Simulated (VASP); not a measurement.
# C3N4 (P-43m) in VASP: further runs

Aim: see how the results for C3N4 move with the level of theory and the settings. Levels: PBE, LDA. Tasks: single point.

All numbers are computed with VASP 6.6.1; they aren't measurements. Logs are shortened: lines on timing, memory, paths and dates and some standing lists are left out, and cuts for length are marked.

## Step 1: The structure

Symmetry: P-43m, No. 215, cubic system. The conventional cell has a = 3.457 Å, b = 3.457 Å, c = 3.457 Å, α = 90.00°, β = 90.00°, γ = 90.00°. N (site symmetry 3m) is surrounded by 3 C at 1.49 Å. C (site symmetry -42m) has 4 N at 1.49 Å as nearest neighbours.

The cell comes from a database or a generator and needn't be the stable form of this composition.

## Step 2: Single point, PBE

Input file INCAR:

```
SYSTEM = C3N4
PREC     = Accurate       ! precision mode
ENCUT    = 520            ! plane-wave cutoff, eV
EDIFF    = 1E-6           ! SCF threshold, eV
ISMEAR   = 0              ! smearing method
SIGMA    = 0.02           ! smearing width, eV
LREAL    = .False.        ! projectors in reciprocal space
LASPH    = .True.         ! aspherical terms in the spheres
NELM     = 100            ! most SCF steps
ALGO     = Normal         ! electronic algorithm
ISIF     = 2              ! what is computed and relaxed
LWAVE    = .False.        ! write WAVECAR
LCHARG   = .False.        ! write CHGCAR
GGA      = PE             ! functional
```

Input file KPOINTS:

```
regular mesh
0
Gamma
  8 8 8
  0 0 0
```

Input file POSCAR:

```
C3N4
1.0
    3.4567650000      0.0000000000      0.0000000000
    0.0000000000      3.4567650000      0.0000000000
    0.0000000000      0.0000000000      3.4567650000
N C
4 3
Direct
    0.7543130000      0.2456870000      0.2456870000
    0.2456870000      0.7543130000      0.2456870000
    0.7543130000      0.7543130000      0.7543130000
    0.2456870000      0.2456870000      0.7543130000
    0.0000000000      0.5000000000      0.0000000000
    0.5000000000      0.0000000000      0.0000000000
    0.0000000000      0.0000000000      0.5000000000
```

Potentials or basis: VASP PAW PBE potentials, release 64 (N, C).

Command:

```console
$ cat potpaw_PBE.64/N/POTCAR potpaw_PBE.64/C/POTCAR > POTCAR
$ mpirun -np 1 vasp_std > vasp.out
```

OUTCAR:

```text
SYSTEM = C3N4
   PREC = Accurate
   ENCUT = 520
   EDIFF = 1E-6
   ISMEAR = 0
   LREAL = .False.
   LASPH = .True.
   NELM = 100
   ISIF = 2
   GGA = PE

 ion  position               nearest neighbor table
   1  0.754  0.246  0.246-   5 1.49   6 1.49   7 1.49
   2  0.246  0.754  0.246-   5 1.49   6 1.49   7 1.49
   3  0.754  0.754  0.754-   5 1.49   6 1.49   7 1.49
   4  0.246  0.246  0.754-   5 1.49   6 1.49   7 1.49
   5  0.000  0.500  0.000-   1 1.49   2 1.49   3 1.49   4 1.49
   6  0.500  0.000  0.000-   1 1.49   2 1.49   3 1.49   4 1.49
   7  0.000  0.000  0.500-   1 1.49   2 1.49   3 1.49   4 1.49

  LATTYP: Found a simple cubic cell.
 ALAT       =     3.4567650000

  Lattice vectors:

 A1 = (   3.4567650000,   0.0000000000,   0.0000000000)
 A2 = (   0.0000000000,   3.4567650000,   0.0000000000)
 A3 = (   0.0000000000,   0.0000000000,   3.4567650000)

Analysis of symmetry for initial positions (statically):
=====================================================================
 Subroutine PRICEL returns:
 Original cell was already a primitive cell.

 Routine SETGRP: Setting up the symmetry group for a
 simple cubic supercell.

 Subroutine GETGRP returns: Found 24 space group operations
 (whereof 24 operations were pure point group operations)
 out of a pool of 48 trial point group operations.

The static configuration has the point symmetry T_d .

Analysis of symmetry for dynamics (positions and initial velocities):
=====================================================================
 Subroutine PRICEL returns:
 Original cell was already a primitive cell.

 Routine SETGRP: Setting up the symmetry group for a
 simple cubic supercell.

 Subroutine GETGRP returns: Found 24 space group operations
 (whereof 24 operations were pure point group operations)
 out of a pool of 48 trial point group operations.

The dynamic configuration has the point symmetry T_d .

 Subroutine INISYM returns: Found 24 space group operations
 (whereof 24 operations are pure point group operations),
 and found     1 'primitive' translations

----------------------------------------------------------------------------------------

                                     Primitive cell

  volume of cell :      41.3057

  direct lattice vectors                    reciprocal lattice vectors
     3.456765000  0.000000000  0.000000000     0.289287817  0.000000000  0.000000000
     0.000000000  3.456765000  0.000000000     0.000000000  0.289287817  0.000000000
     0.000000000  0.000000000  3.456765000     0.000000000  0.000000000  0.289287817

  length of vectors
     3.456765000  3.456765000  3.456765000     0.289287817  0.289287817  0.289287817

  position of ions in fractional coordinates (direct lattice)
     0.754313000  0.245687000  0.245687000
     0.245687000  0.754313000  0.245687000
     0.754313000  0.754313000  0.754313000
     0.245687000  0.245687000  0.754313000
     0.000000000  0.500000000  0.000000000
     0.500000000  0.000000000  0.000000000
     0.000000000  0.000000000  0.500000000

  ion indices of the primitive-cell ions
   primitive index   ion index
                 1           1
                 2           2
                 3           3
                 4           4
                 5           5
                 6           6
                 7           7

----------------------------------------------------------------------------------------

 KPOINTS: regular mesh

Automatic generation of k-mesh.
 Grid dimensions read from file:
 generate k-points for:    8    8    8

 Generating k-lattice:

  Cartesian coordinates                     Fractional coordinates (reciprocal lattice)
     0.036160977  0.000000000  0.000000000     0.125000000  0.000000000  0.000000000
     0.000000000  0.036160977  0.000000000     0.000000000  0.125000000  0.000000000
     0.000000000  0.000000000  0.036160977     0.000000000  0.000000000  0.125000000

  Length of vectors
     0.036160977  0.036160977  0.036160977

  Shift w.r.t. Gamma in fractional coordinates (k-lattice)
     0.000000000  0.000000000  0.000000000

 Subroutine IBZKPT returns following result:
 ===========================================

 Found     35 irreducible k-points:

 Following reciprocal coordinates:
            Coordinates               Weight
  0.000000  0.000000  0.000000      1.000000
  0.125000  0.000000  0.000000      6.000000
  0.250000  0.000000  0.000000      6.000000
  0.375000  0.000000  0.000000      6.000000
  0.500000  0.000000  0.000000      3.000000
  0.125000  0.125000  0.000000     12.000000
[... 16 lines left out ...]
  0.375000  0.375000  0.125000     24.000000
  0.500000  0.375000  0.125000     24.000000
 [... further k-points ...]
   k-points           NKPTS =     35   k-points in BZ     NKDIM =     35   number of bands    NBANDS=     20
   number of dos      NEDOS =    301   number of ions     NIONS =      7
   total plane-waves  NPLWV =  21952
   dimension x,y,z NGX =    28 NGY =   28 NGZ =   28
   dimension x,y,z NGXF=    56 NGYF=   56 NGZF=   56
   ions per type =               4   3
   NGX,Y,Z   is equivalent  to a cutoff of  13.47, 13.47, 13.47 a.u.
   NGXF,Y,Z  is equivalent  to a cutoff of  26.93, 26.93, 26.93 a.u.
 SYSTEM =  C3N4
   PREC   = accura    normal or accurate (medium, high low for compatibility)
   ISTART =      0    job   : 0-new  1-cont  2-samecut
   ICHARG =      2    charge: 1-file 2-atom 10-const
   ISPIN  =      1    spin polarized calculation?
   LNONCOLLINEAR =      F non collinear calculations
   LSORBIT =      F    spin-orbit coupling
   LASPH  =      T    aspherical Exc in radial PAW
   ENCUT  =  520.0 eV  38.22 Ry    6.18 a.u.   6.43  6.43  6.43*2*pi/ulx,y,z
   NELM   =    100;   NELMIN=  2; NELMDL= -5     # of ELM steps
   EDIFF  = 0.1E-05   stopping-criterion for ELM
   LREAL  =      F    real-space projection
[... 7 lines left out ...]
   TEBEG  =    0.0;   TEEND  =   0.0 temperature during run
   PSTRESS=    0.0 pullay stress
   NELECT =      32.0000    total number of electrons
   NUPDOWN=      -1.0000    fix difference up-down
   EMIN   =  10.00;   EMAX   =-10.00  energy-range for DOS
   EFERMI =   0.00;   METHOD = LEGACY
   ISMEAR =     0;   SIGMA  =   0.02  broadening in eV -4-tet -1-fermi 0-gaus
   EFERMI_NEDOS =   21; number of points for ismear=-14 and -15
   IALGO  =     38    algorithm
   IMIX   =      4    mixing-type and parameters
     AMIX     =   0.40;   BMIX     =  1.00
     AMIX_MAG =   1.60;   BMIX_MAG =  1.00
  volume/ion in A,a.u.               =       5.90        39.82
  Fermi-wavevector in a.u.,A,eV,Ry     =   1.503563  2.841322 30.758715  2.260702
  Thomas-Fermi vector in A             =   2.614657
   LORBIT       =      0    0 simple, 1 ext, 2 COOP (PROOUT), +10 PAW based schemes
   GGA     = PE    functional components
   LHFCALC =     F    Hartree Fock is set to
   AEXX    =    0.0000 exact exchange contribution
   IVDW    =     0    specifies the selected vdW correction
   LEPSILON=     F    determine dielectric tensor
   LRPA    =     F    only Hartree local field effects (RPA)
 non-spin polarized calculation
 Gauss-broadening in eV      SIGMA  =   0.02
  energy-cutoff  :      520.00
  volume of cell :       41.31
 maximum number of plane-waves:      1141
 NGX is ok and might be reduce to    28
   NGX = 13   NGY = 13   NGZ = 13

 number of electron      32.0000002 magnetization

 Free energy of the ion-electron system (eV)
  ---------------------------------------------------
  ext. energy  EPLUGINS =         0.00000000
  ---------------------------------------------------
  free energy    TOTEN  =       -56.11162375 eV

  energy without entropy =      -56.11162375  energy(sigma->0) =      -56.11162375

 E-fermi :   9.5525     XC(G=0): -13.1230

 val. band max:        9.3852331793   @ k =   0.0000   0.0000   0.0000
 cond. band min:      11.8809293063   @ k =   0.0000   0.0000   0.0000
 fundamental gap:      2.4956961270
 Fermi energy:         9.5524766222

 k-point     1 :       0.0000    0.0000    0.0000
  band No.  band energies     occupation
      1     -15.2705      2.00000
      2      -7.8085      2.00000
      3      -7.8085      2.00000
      4      -7.8085      2.00000
      5      -5.6930      2.00000
      6      -5.6930      2.00000
[... 12 lines left out ...]
     19      11.8809      0.00000
     20      14.7287      0.00000

 k-point     2 :       0.1250    0.0000    0.0000
  band No.  band energies     occupation
      1     -15.1367      2.00000
      2      -8.7255      2.00000
      3      -7.7568      2.00000
      4      -7.7568      2.00000
      5      -5.6137      2.00000
      6      -4.7716      2.00000
[... 12 lines left out ...]
     19      12.4481      0.00000
     20      14.9292      0.00000

 k-point     3 :       0.2500    0.0000    0.0000
  band No.  band energies     occupation
      1     -14.7472      2.00000
      2     -10.1428      2.00000
      3      -7.6260      2.00000
      4      -7.6260      2.00000
      5      -5.4026      2.00000
      6      -3.3277      2.00000
[... 12 lines left out ...]
     19      13.9452      0.00000
     20      15.2195      0.00000

 k-point     4 :       0.3750    0.0000    0.0000
  band No.  band energies     occupation
      1     -14.1634      2.00000
      2     -11.4075      2.00000
      3      -7.4849      2.00000
      4      -7.4849      2.00000
      5      -5.1537      2.00000
      6      -1.9235      2.00000
[... 429 lines left out ...]
 k-point    23 :       0.3750    0.3750    0.1250
  band No.  band energies     occupation
      1     -12.9160      2.00000
      2     -10.7908      2.00000
      3     -10.2913      2.00000
      4      -8.2369      2.00000
      5      -4.0313      2.00000
      6      -2.9850      2.00000
[... 12 lines left out ...]
     19      16.0467      0.00000
     20      16.7073      0.00000

 k-point    24 :       0.5000    0.3750    0.1250
  band No.  band energies     occupation
      1     -12.4526      2.00000
      2     -11.2413      2.00000
      3     -10.3138      2.00000
      4      -8.3754      2.00000
      5      -3.9341      2.00000
      6      -3.0583      2.00000
[... 12 lines left out ...]
     19      15.8971      0.00000
     20      17.2968      0.00000

 [... further k-points ...]
[... 5 lines left out ...]
  --------------------------------------------------------------------------------------
  -------------------------------------------------------------------------------------
  Total       -0.0422437     -0.0422437     -0.0422437      0.0000000      0.0000000     -0.0000000
  in kB       -1.6385630     -1.6385630     -1.6385630      0.0000000      0.0000000     -0.0000000
  external PRESSURE =      -1.6385630 kB  Pullay stress =       0.0000000 kB

 VOLUME and BASIS-vectors are now :
 -----------------------------------------------------------------------------
  energy-cutoff  :      520.00
  volume of cell :       41.31
      direct lattice vectors                 reciprocal lattice vectors
     3.456765000  0.000000000  0.000000000     0.289287817  0.000000000  0.000000000
     0.000000000  3.456765000  0.000000000     0.000000000  0.289287817  0.000000000
     0.000000000  0.000000000  3.456765000     0.000000000  0.000000000  0.289287817

 POSITION                                       TOTAL-FORCE (eV/Angst)
 -----------------------------------------------------------------------------------
      2.60748      0.84928      0.84928         0.000709     -0.000709     -0.000709
      0.84928      2.60748      0.84928        -0.000709      0.000709     -0.000709
      2.60748      2.60748      2.60748         0.000709      0.000709      0.000709
      0.84928      0.84928      2.60748        -0.000709     -0.000709      0.000709
      0.00000      1.72838      0.00000         0.000000     -0.000000     -0.000000
      1.72838      0.00000      0.00000         0.000000     -0.000000     -0.000000
      0.00000      0.00000      1.72838         0.000000     -0.000000     -0.000000
 -----------------------------------------------------------------------------------
    total drift:                               -0.000000     -0.000000     -0.000000

  FREE ENERGIE OF THE ION-ELECTRON SYSTEM (eV)
  ---------------------------------------------------
  free  energy   TOTEN  =       -56.1116237488 eV

  energy  without entropy=      -56.1116237488  energy(sigma->0) =      -56.11162375
```

Run time: 27 s. Hardware: 1 thread of Intel Xeon 6975P-C (Granite Rapids), shared host; peak memory 0.15 GiB.

Results:

```
Free energy            : -56.1116 eV
Pressure               : -0.2 GPa
Band gap on the k mesh : 2.50 eV, direct
```

Levels at points of the mesh, in eV from the valence-band top:
```tsv
k point	band 12	band 13	band 14	band 15	band 16	band 17	band 18	band 19	band 20
(0.00, 0.00, 0.00)	-6.42	-6.42	0.00	0.00	0.00	2.50	2.50	2.50	5.34
(0.50, 0.00, 0.00)	-6.90	-4.07	-3.78	-1.37	-1.37	3.13	5.80	8.12	8.61
(0.50, 0.50, 0.00)	-5.60	-5.00	-4.25	-0.78	-0.78	5.91	5.91	7.98	8.26
(0.50, 0.50, 0.50)	-5.60	-5.60	-0.23	-0.23	-0.23	5.69	5.69	5.69	6.57
```

A k mesh can miss the band edges.

## Step 3: Single point, PBE

Input file run.py:

```python
from ase.calculators.vasp import Vasp
from ase.dft.bandgap import bandgap
from ase.io import read

atoms = read('POSCAR')
calc = Vasp(
    directory='calc',
    xc='pbe',
    pp='PBE',
    setups='materialsproject',
    prec='Accurate',
    encut=520,
    ediff=1e-06,
    ismear=0,
    sigma=0.02,
    lreal=False,
    lasph=True,
    nelm=80,
    algo='Normal',
    isif=2,
    lwave=False,
    lcharg=False,
    kpts=[8, 8, 8],
    gamma=True,
)
atoms.calc = calc

print('energy (eV):', atoms.get_potential_energy())
print('free energy (eV):', atoms.get_potential_energy(force_consistent=True))
print('forces (eV/A):')
print(atoms.get_forces())
print('stress (eV/A^3, Voigt):', atoms.get_stress())
print('Fermi level (eV):', calc.get_fermi_level())
gap, top, bottom = bandgap(calc)
print('band gap (eV):', gap, 'from (spin, k, band)', top, 'to', bottom)
```

POSCAR is that of step 2.

Potentials or basis: VASP PAW PBE potentials, release 64 (N, C).

Command:

```console
$ python run.py
```

It took 20 s on 1 thread of Intel Xeon 6975P-C (Granite Rapids), shared host; peak memory 0.16 GiB.

The run converged. Its results:

| Quantity | Value |
| --- | --- |
| Free energy | -56.1116 eV |
| Pressure | -0.2 GPa |
| Band gap on the k mesh | 2.50 eV, direct |

Levels at points of the mesh, in eV from the valence-band top:
| k point | band 14 | band 15 | band 16 | band 17 | band 18 | band 19 |
| --- | --- | --- | --- | --- | --- | --- |
| (0.00, 0.00, 0.00) | 0.00 | 0.00 | 0.00 | 2.50 | 2.50 | 2.50 |
| (0.50, 0.00, 0.00) | -3.78 | -1.37 | -1.37 | 3.13 | 5.80 | 8.12 |
| (0.50, 0.50, 0.00) | -4.25 | -0.78 | -0.78 | 5.91 | 5.91 | 7.98 |
| (0.50, 0.50, 0.50) | -0.23 | -0.23 | -0.23 | 5.69 | 5.69 | 5.69 |

## Step 4: Single point, LDA (atoms moved at random, drawn with an rms of 0.15 Å)

Input file INCAR:

```
SYSTEM = C3N4
PREC = Accurate
ENCUT = 520
EDIFF = 1E-7
ISMEAR = 0
SIGMA = 0.05
LREAL = .FALSE.
LASPH = .TRUE.
NELM = 100
ALGO = Normal
ISIF = 2
LWAVE = .FALSE.
LCHARG = .FALSE.
NBANDS = 25
```

Input file KPOINTS:

```
Automatic mesh
0
G
  8 8 8
  0 0 0
```

Input file POSCAR:

```
C3N4
3.4568
    0.999989875029      0.000000000000      0.000000000000
    0.000000000000      0.999989875029      0.000000000000
    0.000000000000      0.000000000000      0.999989875029
N C
4 3
Direct
    0.7693560000      0.2482120000      0.2305800000
    0.2638610000      0.7356230000      0.2448820000
    0.7847220000      0.7867770000      0.8024870000
    0.2729030000      0.2620950000      0.7295080000
    0.0077220000      0.5154450000     -0.0402550000
    0.5323780000      0.0336720000     -0.0148900000
   -0.0296830000     -0.0147730000      0.4694120000
```

Potentials or basis: VASP PAW LDA potentials, release 64 (N, C).

Command:

```console
$ cat potpaw_LDA.64/N/POTCAR potpaw_LDA.64/C/POTCAR > POTCAR
$ mpirun -np 1 vasp_std > vasp.out
```

Run time: 2.6 min. Hardware: 1 thread of Intel Xeon 6975P-C (Granite Rapids), shared host; peak memory 0.28 GiB.

The run converged. Its results:

- Free energy: -61.5335 eV
- Pressure: -1.5 GPa
- Largest force: 8.390 eV/Å
- Band gap on the k mesh: 0.80 eV, indirect (least direct gap 0.96 eV)

Forces in eV/Å, atoms in the order of the input:
```
N   -0.406  1.036  0.632
N   -1.434  2.000 -0.153
N   -1.620 -0.051 -8.232
N   -1.630 -0.330  0.398
C    4.264 -2.181  4.607
C   -4.421 -1.182  1.322
C    5.246  0.708  1.426
```

Stress tensor (GPa, compression positive):
```
-8.67  2.77  4.88
 2.77 -1.03  8.90
 4.88  8.90  5.05
```

Levels at points of the mesh, in eV from the valence-band top:
```
           k point  band 12  band 13  band 14  band 15  band 16  band 17  band 18  band 19  band 20  band 21
(0.00, 0.00, 0.00)    -6.21    -5.91    -0.73    -0.38    -0.16     0.80     1.77     2.96     4.39     5.28
(0.50, 0.00, 0.00)    -6.12    -4.28    -4.23    -1.86    -1.19     2.29     4.45     6.25     7.01     7.28
(0.00, 0.50, 0.00)    -6.56    -4.34    -3.93    -1.75    -1.64     2.09     4.43     6.21     7.19     7.76
(0.00, 0.00, 0.50)    -6.59    -4.33    -4.06    -1.65    -1.49     2.28     3.98     6.05     6.59     7.89
(0.50, 0.50, 0.00)    -5.68    -5.21    -4.52    -1.02    -0.82     4.17     4.53     5.74     6.83     8.27
(0.00, 0.50, 0.50)    -5.44    -4.77    -4.29    -1.74    -0.43     4.04     4.98     6.17     6.84     7.32
(0.50, 0.00, 0.50)    -5.78    -4.96    -4.55    -1.06    -0.98     4.11     4.56     6.82     7.47     7.72
(0.50, 0.50, 0.50)    -5.02    -4.08    -0.98    -0.63     0.00     3.62     4.09     4.41     5.64     6.63
```

## Step 5: The reference run

An earlier run on the cell as given: functional PBE; potentials or basis VASP PAW PBE potentials, release 64 (N, C); cutoff 520 eV; k mesh 8 × 8 × 8; occupations fermi-dirac, width 0.05 eV; no spin polarisation.

- Pressure: -0.2 GPa
- Band gap on the k mesh: 2.50 eV, direct

## Step 6: The runs side by side

```tsv
level	potentials or basis	cell	smearing	gap on the mesh (eV)	pressure (GPa)
PBE	VASP PAW PBE potentials, release 64 (N, C)	as given	gaussian 0.02 eV	2.50	-0.2
LDA	VASP PAW LDA potentials, release 64 (N, C)	atoms moved at random, drawn with an rms of 0.15 Å	gaussian 0.05 eV	0.80	-1.5
PBE	VASP PAW PBE potentials, release 64 (N, C)	as given	fermi-dirac 0.05 eV	2.50	-0.2
```

Alike in all rows: task single point; no spin polarisation; k mesh 8 × 8 × 8; cutoff (eV) 520.

Absolute energies hang on the potentials; compare differences alone.
